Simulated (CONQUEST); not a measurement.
# LaGePt: single point with PBE

Crystal: LaGePt.

```
Pt La Ge
1.0
     4.27944    0.00000    0.00000
     0.00000    4.27944    0.00000
     0.00000    0.00000   15.08266
Pt La Ge
4 4 4
Direct
  0.00692 0.01083 0.08683
  0.50692 0.51083 0.58683
  0.49140 0.00541 0.83467
  0.99140 0.50541 0.33467
  0.49407 0.50036 0.00028
  0.99407 0.00036 0.50028
  0.00036 0.50524 0.74640
  0.50036 0.00524 0.24640
  0.00459 0.01666 0.91796
  0.50459 0.51666 0.41796
  0.01595 0.50245 0.16586
  0.51595 0.00245 0.66586
```

The cell is a database's computed one.

The cell isn't the ideal one: atoms moved at random, drawn with an rms of 0.05 Å.

```json
{
  "Program": "CONQUEST 1.3",
  "Task": "single point",
  "Functional": "PBE",
  "Potentials or basis": "PseudoDojo NC PBE, DZP, grid cutoff 120 Ha",
  "k mesh": "6 × 6 × 2",
  "Occupations": "fermi-dirac, width 0.05 eV",
  "Spin": "no spin polarisation",
  "Solver": "diagonalisation",
  "SCF tolerance": "1e-06"
}
```

| Quantity | Value |
| --- | --- |
| Pressure | 5.0 GPa |
| Largest force | 0.838 eV/Å |
| Band gap on the k mesh | none (metal or under the smearing width) |
| Mulliken charges | Pt -0.60, -0.58; La +1.04, +1.03; Ge -0.43, -0.47 e |

Forces in eV/Å, atoms in the order of the input:
```
Pt  -0.117 -0.477 -0.670
Pt  -0.117 -0.477 -0.670
Pt   0.602 -0.014 -0.291
Pt   0.602 -0.014 -0.291
La   0.347  0.212 -0.230
La   0.347  0.212 -0.230
La   0.105 -0.039  0.278
La   0.105 -0.039  0.278
Ge  -0.684 -0.168  0.273
Ge  -0.684 -0.168  0.273
Ge  -0.229  0.472  0.654
Ge  -0.229  0.472  0.654
```

Stress tensor (GPa, compression positive):
```
 4.90  0.06 -0.57
 0.06  5.79  0.66
-0.57  0.66  4.27
```

Levels at points of the mesh, in eV from the Fermi level:
| k point | band 83 | band 84 | band 85 | band 86 | band 87 | band 88 | band 89 | band 90 |
| --- | --- | --- | --- | --- | --- | --- | --- | --- |
| (0.00, 0.00, 0.00) | -0.20 | 0.30 | 0.37 | 0.39 | 0.44 | 0.45 | 0.52 | 0.75 |
| (0.00, 0.50, 0.00) | -0.82 | -0.82 | 0.09 | 0.09 | 0.51 | 0.51 | 0.97 | 0.97 |
| (0.50, 0.00, 0.00) | -0.89 | -0.89 | 0.05 | 0.05 | 0.50 | 0.50 | 1.07 | 1.07 |
| (0.50, 0.50, 0.00) | -1.49 | -1.48 | -0.72 | -0.69 | -0.67 | -0.63 | 0.08 | 0.09 |

Run time: 7.3 min on 1 thread of AMD EPYC 7B13 (Zen 3), with other jobs on the host, peak memory 2.8 GiB.

Caveat: Mulliken charges move with the basis; the box holds several primitive cells, so bands are folded and the points are those of the box's own zone; the basis of atomic orbitals isn't converged, which shifts pressures, moduli and gaps. Spin-orbit coupling is left out, which matters for the levels of La, Pt.
